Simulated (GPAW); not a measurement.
# CeO2 (Fm-3m) in GPAW: further runs

The runs below take CeO2 through band structure, equation of state, with LDA, r2SCAN.

Program: GPAW 26.7.0. These are calculated values, not measurements. Logs are shortened: lines on timing, memory, paths and dates and some standing lists are left out, and cuts for length are marked. The log counts tension as positive stress, the text compression.

**The experiment to reproduce.**

“Atomistic and experimental study on thermal conductivity of bulk and porous cerium dioxide”, 2019, pmc:6474893 quotes, for a bulk crystal of CeO2 at 300 K: bulk modulus 204 GPa.

The results are compared with them further down.

### Step 1. The crystal as given

Symmetry: Fm-3m, No. 225, cubic system. Conventional cell: a = 5.407 Å, b = 5.407 Å, c = 5.407 Å, α = 90.00°, β = 90.00°, γ = 90.00°. Around Ce (site symmetry m-3m) lie 8 O at 2.34 Å. O (site symmetry -43m) is surrounded by 4 Ce at 2.34 Å.

### Step 2. Band structure, LDA, collinear spin, ferromagnetic start

Input file run.py:

```python
from ase import Atoms
from ase.dft.bandgap import bandgap
from ase.io import write
from ase.units import GPa
from gpaw import GPAW, PW

atoms = Atoms(['Ce', 'O', 'O'],
              cell=[[0.0, 2.70365, 2.70365],
                    [2.70365, 0.0, 2.70365],
                    [2.70365, 2.70365, 0.0]],
              scaled_positions=[[0.0, 0.0, 0.0],
                                [0.75, 0.75, 0.75],
                                [0.25, 0.25, 0.25]],
              pbc=True)
atoms.set_initial_magnetic_moments([1.0, 0.0, 0.0])

calc = GPAW(mode=PW(800),
            xc='LDA',
            kpts={'size': (7, 7, 7), 'gamma': True},
            occupations={'name': 'fermi-dirac', 'width': 0.05},
            nbands=26,
            convergence={'density': 1e-05, 'energy': 1e-05},
            maxiter=150,
            txt='gpaw.txt')
atoms.calc = calc
energy = atoms.get_potential_energy()
forces = atoms.get_forces()
stress = atoms.get_stress()
calc.write('gs.gpw')
write('result.traj', atoms)
print(f'Energy: {energy:.6f} eV')
print('Forces (eV/A):')
print(forces.round(4))
print('Stress (GPa):', (stress / GPa).round(3))
print('Moments:', calc.get_magnetic_moments().round(3))
print('Fermi level:', round(calc.get_fermi_level(), 4), 'eV')
print(f'Gap: {bandgap(calc)[0]:.4f} eV, direct: {bandgap(calc, direct=True)[0]:.4f} eV')

path = atoms.cell.bandpath('GXWKGLUWLK,UX', npoints=100, eps=1e-4)
bs_calc = calc.fixed_density(kpts=path, symmetry='off', nbands=38,
                             convergence={'bands': 'CBM+6.0', 'eigenstates': 1e-6}, txt='bands.txt')
bs = bs_calc.band_structure()
bs.write('bs.json')
print(f'Gap on the path: {bandgap(bs_calc)[0]:.4f} eV')
```

Potentials or basis: the program's PAW data sets (release 1.2.1) made for this functional, pw.

Launch:

```console
$ OMP_NUM_THREADS=1 python run.py
```

gpaw.txt:

```text
__  _  _
 | _ |_)|_||  |
 |__||  | ||/\| - 26.7.0

Input parameters:
  mode=PW(ecut=800.0),
  convergence={'density': 1e-05, 'energy': 1e-05},
  kpts=MonkhorstPack(size=(7, 7, 7), gamma=True),
  maxiter=150,
  nbands=26,
  occupations=Occupations(name='fermi-dirac', width=0.05),
  xc=XC(name='LDA')

Diagonalizing LCAO Hamiltonian
Converting LCAO to pw mode

                    O

           O

       Ce

Atoms  # Å, Bohr magnetons
|   | symbol |        x |        y |        z |    initial magnetic moments |
|---|--------|----------|----------|----------|-----------------------------|
| 0 |     Ce | 0.000000 | 0.000000 | 0.000000 | ( 0.0000,  0.0000,  1.0000) |
| 1 |      O | 4.055475 | 4.055475 | 4.055475 | ( 0.0000,  0.0000,  0.0000) |
| 2 |      O | 1.351825 | 1.351825 | 1.351825 | ( 0.0000,  0.0000,  0.0000) |

Unit cell  # Å
| periodic |        x |        y |        z |  lengths |    angles |
|----------|----------|----------|----------|----------|-----------|
|      yes | 0.000000 | 2.703650 | 2.703650 | 3.823538 | 60.000000 |
|      yes | 2.703650 | 0.000000 | 2.703650 | 3.823538 | 60.000000 |
|      yes | 2.703650 | 2.703650 | 0.000000 | 3.823538 | 60.000000 |

Number of symmetries: 48
Symmetry operations  # r_c * U_cc + t_c -> r_c
|    | kind |            matrix            |
|----|------|------------------------------|
|  0 |  σ   |  1, 0, 0,  1, 0,-1,  1,-1, 0 |
|  1 |  C2  |  1, 0, 0,  1,-1, 0,  1, 0,-1 |
|  2 |  E   |  1, 0, 0,  0, 1, 0,  0, 0, 1 |
|  3 |  σ   |  1, 0, 0,  0, 0, 1,  0, 1, 0 |
|  4 |  C4  |  1, 0,-1,  1, 0, 0,  1,-1, 0 |
|  5 |  S6  |  1, 0,-1,  1,-1, 0,  1, 0, 0 |
|  6 |  σ   |  1, 0,-1,  0, 1,-1,  0, 0,-1 |
|  7 |  C3  |  1, 0,-1,  0, 0,-1,  0, 1,-1 |
|  8 |  S6  |  1,-1, 0,  1, 0, 0,  1, 0,-1 |
|  9 |  C4  |  1,-1, 0,  1, 0,-1,  1, 0, 0 |
| 10 |  C3  |  1,-1, 0,  0,-1, 1,  0,-1, 0 |
| 11 |  σ   |  1,-1, 0,  0,-1, 0,  0,-1, 1 |
| 12 |  σ   |  0, 1, 0,  1, 0, 0,  0, 0, 1 |
| 13 |  C4  |  0, 1, 0,  0, 1,-1, -1, 1, 0 |
| 14 |  C3  |  0, 1, 0,  0, 0, 1,  1, 0, 0 |
| 15 |  S6  |  0, 1, 0, -1, 1, 0,  0, 1,-1 |
| 16 |  C2  |  0, 1,-1,  1, 0,-1,  0, 0,-1 |
| 17 |  σ   |  0, 1,-1,  0, 1, 0, -1, 1, 0 |
| 18 |  S4  |  0, 1,-1,  0, 0,-1,  1, 0,-1 |
| 19 |  C4  |  0, 1,-1, -1, 1, 0,  0, 1, 0 |
| 20 |  C3  |  0, 0, 1,  1, 0, 0,  0, 1, 0 |
| 21 |  σ   |  0, 0, 1,  0, 1, 0,  1, 0, 0 |
| 22 |  S6  |  0, 0, 1,  0,-1, 1, -1, 0, 1 |
| 23 |  C4  |  0, 0, 1, -1, 0, 1,  0,-1, 1 |
| 24 |  S4  |  0, 0,-1,  1, 0,-1,  0, 1,-1 |
| 25 |  C3  |  0, 0,-1,  0, 1,-1,  1, 0,-1 |
| 26 |  C2  |  0, 0,-1,  0,-1, 0, -1, 0, 0 |
| 27 |  S6  |  0, 0,-1, -1, 0, 0,  0,-1, 0 |
| 28 |  S4  |  0,-1, 1,  1,-1, 0,  0,-1, 0 |
| 29 |  C4  |  0,-1, 1,  0, 0, 1, -1, 0, 1 |
| 30 |  C2  |  0,-1, 1,  0,-1, 0,  1,-1, 0 |
| 31 |  σ   |  0,-1, 1, -1, 0, 1,  0, 0, 1 |
[... 106 lines left out ...]
    |------|--------|-------------|----------|
    |   2s |  2.000 |     -23.752 |    0.688 |
    |   2p |  4.000 |      -9.195 |    0.598 |
    |    s |        |       3.459 |    0.688 |
    |    p |        |      18.016 |    0.598 |
    |    d |        |       0.000 |    0.619 |

    Using partial waves for O as LCAO basis

Reference energy: -244981.368062  # eV

eigensolver:
  PPCG
  Converge bands: occupied
  niter=2

density mixing:
  MSR1-Mixer
  Pratt-step length: 0.05
  Maximum mixing coefficient: 0.75
  Old densities: 10
  SVD Regularization: 0.005
  Good broyden scale: 1.0
  Trust region scale: 1.0
  Backstep threshold: 4.0
  History deletion threshold: 6.0
  Fourier metric: weight=20.0, sigma=0.015

occupation numbers:
  Fermi-Dirac:
    width: 0.0500  # eV

poisson solver:
  ecut: 6400.0  # eV

xc functional:
  name: None

convergence criteria:
- Maximum integral of absolute [dens]ity change: 1e-05 electrons / valence electron
- Maximum [total energy] change in last 3 cyles: 1e-05 eV / valence electron
- Maximum integral of absolute [eigenst]ate change: 4e-08 eV^2 / valence electron
maximum number of iterations: 150

SCF iterations
|iter     | |      energy | eigst |  dens |  magmom |
|---------|-|-------------|-------|-------|---------|
|iter:   1| |  -30.701811 | -0.49 |       |  +0.9945|
|iter:   2| |  -30.314660 | -1.86 | -0.80 |  +0.9448|
|iter:   3| |  -29.479841 | -1.09 | -0.84 |  +0.5246|
|iter:   4| |  -29.119354 | -1.58 | -1.06 |  +0.3054|
|iter:   5| |  -29.109173 | -3.01 | -1.48 |  +0.1577|
|iter:   6| |  -29.111531 | -3.97 | -1.79 |  +0.0064|
|iter:   7| |  -29.111474 | -5.03 | -2.51 |  +0.0013|
|iter:   8| |  -29.111561c| -5.30 | -2.78 |  -0.0025|
|iter:   9| |  -29.111542c| -6.19 | -3.29 |  -0.0010|
|iter:  10| |  -29.111543c| -7.26 | -3.85 |  -0.0000|
|iter:  11| |  -29.111543c| -8.04c| -4.75 |  +0.0000|
|iter:  12| |  -29.111543c| -8.83c| -5.34c|  +0.0000|

Converged in 12 steps
Energy contributions relative to reference atoms: (reference = -244981.368062)

Energy contributions:
  Kinetic:         -14.660115
  Coulomb:           6.336580
  Zero:              1.777725
  External:          0.000000
  Xc:              -22.565733
  Entropy:          -0.000000
  Spinorbit:         0.000000
  ----------------------------
  Free energy:     -29.111543
  Extrapolated:    -29.111543

dipole moment: (-35.150041, -35.150041, -35.150041)  # |e|*Ang

Total magnetic moment: (0.000000, 0.000000, 0.000003)

Local magnetic moments
|        x |        y |         z |
|----------|----------|-----------|
| 0.000000 | 0.000000 | -0.000002 |  # Ce   0
| 0.000000 | 0.000000 | -0.000003 |  # O    1
| 0.000000 | 0.000000 | -0.000003 |  # O    2

Fermi level: 9.329
Eigenvalues  # (at kpt = [0.000, 0.000, 0.000])
| band index |      eig [eV] | occ [0-1] |      eig [eV] | occ [0-1] |
|------------|---------------|-----------|---------------|-----------|
|          0 |       -24.052 |     1.000 |       -24.052 |     1.000 |
|        ... |               |           |               |           |
|          4 |        -6.117 |     1.000 |        -6.117 |     1.000 |
|          5 |        -6.117 |     1.000 |        -6.117 |     1.000 |
|          6 |         4.450 |     1.000 |         4.450 |     1.000 |
|          7 |         4.450 |     1.000 |         4.450 |     1.000 |
|          8 |         4.450 |     1.000 |         4.450 |     1.000 |
|          9 |         7.772 |     1.000 |         7.772 |     1.000 |
[... 8 lines left out ...]
|         18 |        11.335 |     0.000 |        11.335 |     0.000 |
|         19 |        14.397 |     0.000 |        14.397 |     0.000 |
|        ... |               |           |               |           |
|         25 |        24.144 |     0.000 |        24.144 |     0.000 |

Gap: 1.921 eV
Transition (v -> c):
  (s=0, k=7, n=11, [0.43, -0.29, -0.29]) -> (s=1, k=16, n=12, [0.43, 0.43, 0.00])
Direct/indirect transitions are different
Direct gap: 2.008 eV
Transition at: (s=0->1, k=7, n=11, [0.43, -0.29, -0.29])

Forces  # eV/Ang
|        x |        y |        z |
|----------|----------|----------|
|  0.00000 | -0.00000 | -0.00000 |  # Ce   0
| -0.00000 | -0.00000 |  0.00000 |  # O    1
| -0.00000 | -0.00000 |  0.00000 |  # O    2

Stress tensor  # eV/Ang^3
|         x |        y |         z |
|-----------|----------|-----------|
|  0.028404 | 0.000000 | -0.000000 |
|  0.000000 | 0.028404 |  0.000000 |
| -0.000000 | 0.000000 |  0.028404 |

# Writing to gs.gpw (mode='')
```

stdout:

```text
Energy: -29.111543 eV
Forces (eV/A):
[[ 0. -0. -0.]
 [-0. -0.  0.]
 [-0. -0.  0.]]
Stress (GPa): [ 4.551  4.551  4.551  0.    -0.     0.   ]
Moments: [-0. -0. -0.]
Fermi level: 9.3286 eV
Gap: 1.9209 eV, direct: 2.0076 eV
Gap on the path: 1.9036 eV
```

bands.txt:

```text
Diagonalizing LCAO Hamiltonian
Converting LCAO to pw mode
convergence criteria:
- Maximum integral of absolute [eigenst]ate change: 1e-06 eV^2 / valence electron
maximum number of iterations: 150

SCF iterations
|iter     | |      energy | eigst |  dens |  magmom |
[... 106 lines left out ...]
         [0.3875    , 0.3875    , 0.725     ],
         [0.375     , 0.375     , 0.75      ],
         [0.625     , 0.25      , 0.625     ],
         [0.60416667, 0.20833333, 0.60416667],
         [0.58333333, 0.16666667, 0.58333333],
         [0.5625    , 0.125     , 0.5625    ],
         [0.54166667, 0.08333333, 0.54166667],
         [0.52083333, 0.04166667, 0.52083333],
         [0.5       , 0.        , 0.5       ]])),
  maxiter=150,
  nbands=38,
  occupations=Occupations(name='fermi-dirac', width=0.05),
  symmetry=Symmetry(point_group=False, time_reversal=False),
  xc=XC(name='LDA')
```

Run time: 2.5 min. Hardware: 1 thread of Arm Neoverse V2, shared host; peak memory 0.59 GiB.

What came out:

- Free energy: -29.1115 eV
- Pressure: -4.6 GPa
- Band gap on the k mesh: 1.92 eV, indirect (least direct gap 2.01 eV)
- Band gap along the path: 1.90 eV, indirect (least direct gap 2.01 eV)
- Net moment: 0.00 μB per cell

Levels at the corners of the path, in eV from the valence-band top:
Spin up:
```
point  band 10  band 11  band 12  band 13  band 14  band 15
    Γ    -0.64    -0.64    -0.64     2.19     2.19     2.19
    X    -0.83    -0.83    -0.63     1.90     2.07     2.07
    W    -1.09    -0.75    -0.70     2.00     2.11     2.11
    K    -1.32    -0.78    -0.34     2.01     2.08     2.10
    Γ    -0.64    -0.64    -0.64     2.19     2.19     2.19
    L    -1.27    -0.82    -0.82     1.93     2.09     2.09
    U    -1.32    -0.78    -0.34     2.01     2.08     2.10
    W    -1.09    -0.75    -0.70     2.00     2.11     2.11
    L    -1.27    -0.82    -0.82     1.93     2.09     2.09
    K    -1.32    -0.78    -0.34     2.01     2.08     2.10
    U    -1.32    -0.78    -0.34     2.01     2.08     2.10
    X    -0.83    -0.83    -0.63     1.90     2.07     2.07
```
Spin down:
```csv
point,band 10,band 11,band 12,band 13,band 14,band 15
Γ,-0.64,-0.64,-0.64,2.19,2.19,2.19
X,-0.83,-0.83,-0.63,1.90,2.07,2.07
W,-1.09,-0.75,-0.70,2.00,2.11,2.11
K,-1.32,-0.78,-0.34,2.01,2.08,2.10
Γ,-0.64,-0.64,-0.64,2.19,2.19,2.19
L,-1.27,-0.82,-0.82,1.93,2.09,2.09
U,-1.32,-0.78,-0.34,2.01,2.08,2.10
W,-1.09,-0.75,-0.70,2.00,2.11,2.11
L,-1.27,-0.82,-0.82,1.93,2.09,2.09
K,-1.32,-0.78,-0.34,2.01,2.08,2.10
U,-1.32,-0.78,-0.34,2.01,2.08,2.10
X,-0.83,-0.83,-0.63,1.90,2.07,2.07
```

Caveat: one-centre terms of the f shell are cut off; the magnetic or orbital state may not be the lowest; spin-orbit coupling is left out, which moves the levels of the heavy elements; without U or exact exchange the f levels are misplaced, which can shift volumes. The state reached can hang on the start; a lower one may exist.

### Step 3. Equation of state, LDA, collinear spin, ferromagnetic start

Input file run.py:

```python
from ase import Atoms
from ase.eos import EquationOfState
from ase.io import Trajectory
from ase.units import GPa
from gpaw import GPAW, PW

atoms = Atoms(['Ce', 'O', 'O'],
              cell=[[0.0, 2.70365, 2.70365],
                    [2.70365, 0.0, 2.70365],
                    [2.70365, 2.70365, 0.0]],
              scaled_positions=[[0.0, 0.0, 0.0],
                                [0.75, 0.75, 0.75],
                                [0.25, 0.25, 0.25]],
              pbc=True)
atoms.set_initial_magnetic_moments([1.0, 0.0, 0.0])

traj = Trajectory('eos.traj', 'w')
volumes, energies = [], []
for x in [0.94, 0.96, 0.98, 1.0, 1.02, 1.04, 1.06]:
    a = atoms.copy()
    a.set_cell(atoms.cell * x**(1 / 3), scale_atoms=True)
    calc = GPAW(mode=PW(800),
                xc='LDA',
                kpts={'size': (7, 7, 7), 'gamma': True},
                occupations={'name': 'fermi-dirac', 'width': 0.05},
                nbands=26,
                convergence={'density': 1e-05, 'energy': 1e-05},
                maxiter=150,
                txt=f'eos-{x:.2f}.txt')
    a.calc = calc
    energies.append(a.get_potential_energy(force_consistent=True))
    volumes.append(a.get_volume())
    p = -a.get_stress()[:3].mean() / GPa
    calc.write(f'eos-{x:.2f}.gpw')
    traj.write(a)
    print(f'{x:.2f} {volumes[-1]:10.4f} A^3 {energies[-1]:14.6f} eV {p:9.3f} GPa', flush=True)

v0, e0, B = EquationOfState(volumes, energies, eos='birchmurnaghan').fit()
print(f'V0 = {v0:.4f} A^3, E0 = {e0:.6f} eV, B0 = {B / GPa:.2f} GPa')
```

Potentials or basis: the program's PAW data sets (release 1.2.1) made for this functional, pw.

Launch:

```console
$ OMP_NUM_THREADS=1 python run.py
```

It took 5.4 min on 1 thread of Arm Neoverse V2, shared host; peak memory 0.42 GiB.

It converged, with:

| Quantity | Value |
| --- | --- |
| Equilibrium volume | 12.88 Å³/atom |
| Bulk modulus | 205 GPa |
| Pressure derivative of the bulk modulus | 4.5 |

Energy against volume, from the lowest point:
```tsv
volume (Å³/atom)	energy (meV/atom)
12.385	13.18
12.648	2.80
12.912	0.00
13.175	4.09
13.439	14.25
13.702	29.85
13.966	50.37
```

Caveat: one-centre terms of the f shell are cut off; the magnetic or orbital state may not be the lowest; spin-orbit coupling is left out, which moves the levels of the heavy elements; without U or exact exchange the f levels are misplaced, which can shift volumes. The state reached can hang on the start; a lower one may exist.

### Step 4. Equation of state, r2SCAN, collinear spin, ferromagnetic start

run.py: that of step 3 with these lines changed.

```diff
@@ -22,3 +22,3 @@
     calc = GPAW(mode=PW(800),
-                xc='LDA',
+                xc='MGGA_X_R2SCAN+MGGA_C_R2SCAN',
                 kpts={'size': (7, 7, 7), 'gamma': True},
```

Potentials or basis: GPAW PAW data sets (gpaw-data 1.2.1), pw.

Launch:

```console
$ OMP_NUM_THREADS=1 python run.py
```

It took 17 min on 1 thread of Arm Neoverse V2, shared host; peak memory 5.2 GiB.

Results (log left out):

```
Equilibrium volume : 13.45 Å³/atom (rough: see the caveat)
Bulk modulus       : 191 GPa (rough)
```

Energy against volume, from the lowest point:
```csv
volume (Å³/atom),energy (meV/atom)
12.385,58.46
12.648,31.87
12.912,13.75
13.175,3.36
13.439,0.00
13.702,2.66
13.966,10.94
```

Caveat: one-centre terms of the f shell are cut off; the magnetic or orbital state may not be the lowest; the PAW data sets were made with another functional, which shifts forces and pressure a little; spin-orbit coupling is left out, which moves the levels of the heavy elements; without U or exact exchange the f levels are misplaced, which can shift volumes. The state reached can hang on the start; a lower one may exist.

### Step 5. Comparison with measurements

Step 3. A measured bulk modulus of CeO2 is 204 GPa (300 K; quoted in “Atomistic and experimental study on thermal conductivity of bulk and porous cerium dioxide”, 2019, pmc:6474893); the calculated 205 GPa misses it by +0.6 %. The fit is for a static lattice scaled at fixed shape and fixed fractional positions. The cell as given is a measured one (13.18 Å³/atom); LDA puts the equilibrium volume -2.2 % from it, thermal expansion not counted.
